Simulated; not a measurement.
Here is a calculation.

Contents of input.yaml:

```yaml
crystal:
  lattice: { a: 3.93597051, b: 3.93597051, c: 3.93597051, alpha: 90.0, beta: 90.0, gamma: 90.0 }
  space_group: 221
  reduce_to_primitive: true
  atoms:
    - { symbol: Rb, wyckoff: "1a", position: [0.0, 0.0, 0.0] }
    - { symbol: Cl, wyckoff: "1b", position: [0.5, 0.5, 0.5] }
hamiltonian:
  xc: blyp
  pseudopotentials: { kind: paw, partial_waves: polarizable }
  dispersion: d3bjatm
kpoints:
  mp_grid: { grid: [7, 7, 7] }
scf:
  occupations: { method: fermi_dirac, width: 0.01 }
output:
  forces: true
  stress: true
  eigenvalues: true
  write_density: true
  write_potential: true
  elf: true
  volumetric_format: npy
```

Potentials or basis: built-in PAW polarizable.

The run is started by

```bash
$ dft run input.yaml --threads 1 --pin off --max-ram 2560MiB --backend cpu --events-out ev --progress --plain --runs-dir out
```

Problem. Estimate the pressure.

Solution. -0.3 GPa.

Problem. Predict the band gap on the k mesh.

Solution. 5.02 eV, indirect (least direct gap 5.09 eV).

Caveat: odd divisions of the mesh miss points on the zone boundary, where band edges often lie, so the gap on the mesh can be too wide; the PAW data sets come from PBE, with cores solved anew for the run's functional, which leaves a small shift of forces and pressure. A k mesh can miss the band edges.

Time and hardware: the run behind this (2 atoms in its input) took 1.2 s (wall time) on one thread of Intel Xeon at 2.6 GHz (Ice Lake), with a peak memory of 0.38 GiB. The host was shared, so the time is rough. The program was a development build.
